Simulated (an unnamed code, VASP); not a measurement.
## BaO in VASP and in the unnamed code

```xyz
4
Lattice="4.4482 0.0000 0.0000 -2.2241 3.8522 0.0000 0.0000 0.0000 5.4600" Properties=species:S:1:pos:R:3 pbc="T T T"
Ba    2.2241    1.2841    2.3891
Ba    0.0000    2.5682    5.1191
O     2.2241    1.2841    5.1183
O     0.0000    2.5682    2.3883
```

The cell comes from a database or a generator and needn't be the stable form of this composition.

Alike in both runs: functional LDA; k mesh 9 × 9 × 6; occupations gaussian, width 0.02 eV; no spin polarisation.

The unnamed code relaxed the structure, and its values are those at the end. VASP's run is a single point on that final structure, the one shown.

|  | VASP | unnamed code |
| --- | --- | --- |
| version | VASP 6.6.1 | unnamed code |
| potentials or method | VASP PAW LDA potentials, release 64 (Ba_sv, O) | scalar-relativistic, plane waves, PAW |
| plane-wave cutoff (eV) | 520 | 520 |
| valence electrons in the cell | 32 | 32 |

|  | VASP | unnamed code | unnamed code less VASP |
| --- | --- | --- | --- |
| gap on the k mesh at the Fermi level (eV) | 2.04 | 2.01 | -0.034 |
| least direct gap on the mesh (eV) | 2.04 | 2.01 | -0.034 |
| pressure (GPa) | 2.0 | 0.0 | -1.95 |

Caveats: spin-orbit coupling is left out, which moves the levels of the heavy elements; an odd mesh through Γ misses points on the zone boundary, where band edges often lie. Expect the measured gap to be larger: semilocal functionals such as LDA lack the derivative discontinuity.

Cost of the runs:

- unnamed code: 31 s of wall time on 1 thread of an Arm Neoverse V1, started by `dft run input.yaml --threads 1 --pin off --max-ram 2048MiB --backend cpu --events-out ev --progress --plain --runs-dir out`.

Each time is that of a single run on a shared host, so it is rough. The unnamed code's time covers its whole relaxation, of 2 steps. The unnamed code was a development build. These times show the scale of the cost.
